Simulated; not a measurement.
LiBr (P6_3mc) from a database structure (r2SCAN geometry), in the program:

```cif
data_structure
_symmetry_space_group_name_H-M 'P6_3mc'
_symmetry_Int_Tables_number 186
_cell_length_a 4.1569
_cell_length_b 4.1569
_cell_length_c 6.6892
_cell_angle_alpha 90.000
_cell_angle_beta 90.000
_cell_angle_gamma 120.000
_cell_volume 100.10
loop_
_atom_site_label
_atom_site_type_symbol
_atom_site_symmetry_multiplicity
_atom_site_Wyckoff_symbol
_atom_site_fract_x
_atom_site_fract_y
_atom_site_fract_z
_atom_site_occupancy
Li1 Li 2 b 0.66667 0.33333 0.87719 1
Br1 Br 2 b 0.66667 0.33333 0.49780 1
```

G0W0@r2SCAN with 741 empty bands, a screening cutoff of 220 eV and a 6×6×4 mesh (PAW, contour deformation) gives 7.856 eV over the mesh points, from an r2SCAN gap of 5.639 eV; it sums over 751 bands with 713 plane waves in the screening and a wave cutoff of 500 eV. G0W0 here is at a finite number of bands, screening cutoff and k mesh, not at the basis limit. The values are computed, spin-unpolarised, and not measurements.

Task: Estimate the gap with starting point PBE0, with them a wave cutoff of 420 eV.

Result: 8.280 eV (+0.424 eV), from a Kohn-Sham gap of 6.854 eV.

Task: Estimate the gap with frequency model Godby-Needs pole.

Result: 7.774 eV (-0.082 eV), from a Kohn-Sham gap of 5.639 eV.

Task: Another run gave a Kohn-Sham gap of 5.639 eV and a G0W0 gap of 7.897 eV, summing over 1372 bands with 1165 plane waves in the screening and a wave cutoff of 500 eV. What was changed?

Result: Empty bands 1362, screening cutoff 300 eV. The counts of bands and plane waves show that both rose or fell; the cutoff follows only within a few eV.

Task: Another run gave a Kohn-Sham gap of 4.976 eV and a G0W0 gap of 7.525 eV, summing over 751 bands with 713 plane waves in the screening and a wave cutoff of 420 eV. What was changed?

Result: Starting point PBE, with them a wave cutoff of 420 eV. The Kohn-Sham gap has moved while bands and screening basis stay; the higher wave cutoff is that of a meta-GGA.

Spin-orbit coupling is left out.

Timing: 5 timed runs behind this (inputs of 4 atoms) took 2.4 to 5.3 min of wall time each (median 2.8 min), on one NVIDIA H100 GPU, with 2 threads of AMD EPYC 7R13 (Zen 3). The hosts were shared, and the program was a development build.
